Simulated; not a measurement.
CaCd (Pm-3m) under several functionals

Plane-wave DFT with scalar-relativistic PAW potentials. The same structure was relaxed (cell and atoms, symmetry kept) in separate runs at each level. Whether it is the stable form of this composition wasn't checked. No spin polarisation.

```csv
level,cutoff (eV),k mesh,V (Å³/atom),a (Å),B0 (GPa)
PBE+D3(BJ),420,12×12×12,26.851,3.773,–
r2SCAN,500,12×12×12,27.792,3.816,–
PBE,420,12×12×12,28.494,3.848,31
```

Problem. Where does PBEsol (420 eV, k mesh 12×12×12) fall?

Solution. V (Å³/atom) 26.789, a (Å) 3.770. Its volume is the smallest of the set. The usual order of volumes, PBEsol < PBE, holds here (26.789, 28.494 Å³/atom). As a rule PBEsol, built on the gradient expansion of slowly varying densities, lies between LDA and PBE; PBE's stronger gradient term for exchange weakens bonds. Adding D3 to PBE changes the volume by -5.8 %; the term is attractive, so it pulls cells in. In metals the pairwise form ignores screening by the conduction electrons and often pulls in too far. r2SCAN lies 2.5 % under PBE in volume.

Run times: 11 of the runs behind this (inputs of 2 atoms) needed 4 to 36 s of wall time each (median 4.8 s), on 1 to 4 threads of Arm Neoverse V1 (where recorded). Some hosts were shared with other jobs. The program was a development build.
